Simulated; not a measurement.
# SnSeS (P3m1), axial (c/a) deformation path

Theory: DFT PBEsol, scalar-relativistic, plane waves, PAW. The runs took a 420 eV cutoff, a Γ-centred 9×9×6 mesh and Gaussian smearing (0.05 eV). No spin polarisation. Energies are free energies at this smearing, counted from the undisturbed cell; pressure is positive in compression.

Reference structure (as given, not relaxed at this level; it stands at -0.7 GPa, and it needn't be the usual structure):

```yaml
crystal:
  lattice:
    - [3.76020, 0.00000, 0.00000]
    - [-1.88010, 3.25643, 0.00000]
    - [0.00000, 0.00000, 6.36403]
  atoms:
    - { symbol: Sn, position: [0.33333, 0.66667, 0.00765] }
    - { symbol: Se, position: [0.00000, 0.00000, 0.75771] }
    - { symbol: S, position: [0.66667, 0.33333, 0.23464] }
```

The cell holds layers and no dispersion correction was added, so their binding is poorly described.

At fixed volume and fractional coordinates, lengths along (0.000, 0.000, 1.000) are scaled against those across it; ρ is that ratio over its starting value.

| ρ | ΔE (meV/atom) | pressure (GPa) | gap on the mesh (eV) |
| --- | --- | --- | --- |
| 0.850 | 81.4 | -1.7 | 0.21 |
| 0.920 | 27.9 | -1.1 | 0.73 |
| 0.960 | 9.0 | -0.9 | 0.99 |
| 1.000 | 0.0 | -0.7 | 0.91 |
| 1.100 | 24.8 | -0.3 | 0.42 |
| 1.200 | 117.7 | 0.2 | 0.00 |

Where the gap reads zero the k-mesh, chosen for the insulator, is on the coarse side.

Run times: 6 of the runs behind this (PBEsol single point; inputs of 3 atoms) took 9.7 to 12 s of wall time each (median 12 s), on one thread (processor not recorded). The program was a development build.
